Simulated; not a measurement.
**Computed properties of CaO₂ (I4/mmm)**

All numbers come from a PAW code. Spin-unpolarised throughout; all numbers are computed.

The cell is CaO₂ (I4/mmm) from a database structure; cell and atoms were relaxed with r2SCAN. The symmetry is I4/mmm (No. 139, tetragonal); conventional cell a = 3.268 Å, c = 6.734 Å, 11.99 Å³ an atom. Ca has 10 O at 2.43–2.62 Å; O has 1 O at 1.49 Å and 5 Ca at 2.43–2.62 Å.

```cif
data_structure
_symmetry_space_group_name_H-M 'I4/mmm'
_symmetry_Int_Tables_number 139
_cell_length_a 3.2685
_cell_length_b 3.2685
_cell_length_c 6.7338
_cell_angle_alpha 90.000
_cell_angle_beta 90.000
_cell_angle_gamma 90.000
_cell_volume 71.94
loop_
_atom_site_label
_atom_site_type_symbol
_atom_site_symmetry_multiplicity
_atom_site_Wyckoff_symbol
_atom_site_fract_x
_atom_site_fract_y
_atom_site_fract_z
_atom_site_occupancy
Ca1 Ca 2 b 0.50000 0.50000 0.00000 1
O1 O 4 e 0.50000 0.50000 0.38899 1
```

Gaps on the r2SCAN cell, each the least over its mesh and the special points:
```
                                    level    k mesh  gap (eV)      kind                    edges  least direct gap (eV)        rough cost
                                      LDA  10×10×10      2.81  indirect  M–S (0.57) → Γ–M (0.68)                   2.89    3 core-seconds
                                      PBE  10×10×10      3.01  indirect  M–S (0.60) → Γ–M (0.70)                   3.16    4 core-seconds
                                   r2SCAN  10×10×10      3.62  indirect  M–S (0.52) → Γ–M (0.68)                   3.70    7 core-seconds
                                    HSE06     8×8×8      5.04  indirect           M–S (0.57) → M                   5.05  2.6 core-minutes
                                 DDH-PBE0     8×8×8      6.26  indirect           M–S (0.57) → M                   6.27    3 core-minutes
                                     PBE0     8×8×8      5.81  indirect           M–S (0.57) → M                   5.82  2.7 core-minutes
                                  r2SCAN0     8×8×8      6.18  indirect           M–S (0.57) → M                   6.19    5 core-minutes
G0W0@PBE (107 empty bands, 120 eV, 6×6×6)     6×6×6      5.69         –    M → Γ–M (0.67) (mesh)                      –  2.5 core-minutes
G0W0@PBE (266 empty bands, 220 eV, 6×6×6)     6×6×6      5.76         –    M → Γ–M (0.67) (mesh)                      –   18 core-minutes
```
PBE: smearing of 0.02 eV; the others have fixed occupations.
Wave cutoffs: 420 eV, 500 eV (r2SCAN, r2SCAN0).
Points off the special ones are mesh points or PBE's searched band edges, reused at the other levels. Set aside, since their points miss a band edge that the other levels read or their mesh is too coarse: LC-ωPBE.
The G0W0 gap is PBE's gap over the path plus the quasiparticle shift read on the mesh. G0W0 values are finite-basis, finite-mesh values.
Costs come from shared machines and give only the order; PBE's includes the band path. The runs had 2 threads of Arm Neoverse V2, with other jobs on the host.

The HSE06 gap is indirect, 5.04 eV (M–S (0.57 of the way from M) to M), below the direct gap of 5.05 eV at M. Least and direct gap differ so little that the kind isn't settled.

Set against the finite-basis gap of 5.76 eV from G0W0@PBE (266 empty bands, 220 eV, 6×6×6), the closest functional is PBE0, which differs by +0.05 eV, at about 22 times r2SCAN's cost; G0W0 itself took about 150 times r2SCAN's cost. The others: r2SCAN0 +0.42, DDH-PBE0 +0.50, HSE06 -0.72, r2SCAN -2.14, PBE -2.75, LDA -2.95 eV. The yardstick's own error is a tenth of an eV or more. r2SCAN covers 30 % of the step from PBE to HSE06, while HSE06 needs about 21 times r2SCAN's cost (on a coarser mesh). Direct and least gap lie within 0.04 eV at some levels, so the kind of gap isn't settled.
